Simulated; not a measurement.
Input and command of a plane-wave DFT calculation:

```yaml
crystal:
  lattice:
    - [3.2493987239, 0.0, 0.0]
    - [-1.6246993619, 2.8140618419, 0.0]
    - [0.0, 0.0, 5.2038]
  atoms:
    - { symbol: Zn, position: [0.3333333333, 0.6666666667, 0.0] }
    - { symbol: Zn, position: [0.6666666667, 0.3333333333, 0.5] }
    - { symbol: O, position: [0.3666481662, 0.7332963324, 0.3821] }
    - { symbol: O, position: [0.6999814996, 0.3999629991, 0.8821] }
basis:
  ecutwfc: 420
kpoints:
  mp_grid: { grid: [12, 12, 6] }
hamiltonian:
  xc: pbe
scf:
  occupations: { method: gaussian, width: 0.05 }
output:
  forces: true
  stress: true
  eigenvalues: true
```

```bash
dft run input.yaml --threads 1 --pin off --max-ram 2560MiB --backend cpu --events-out ev --progress --plain --runs-dir out
```

Processor: Arm Neoverse V1, 1 thread, on a host shared with other jobs.

Q: Estimate time, memory and problem size.

A: About 25 s on 1 thread of Arm Neoverse V1 (shared host), peak memory 0.5 GiB. It solves 22 bands at 242 k points (the mesh reduced by symmetry) with about 941 plane waves, in 6 SCF iterations.
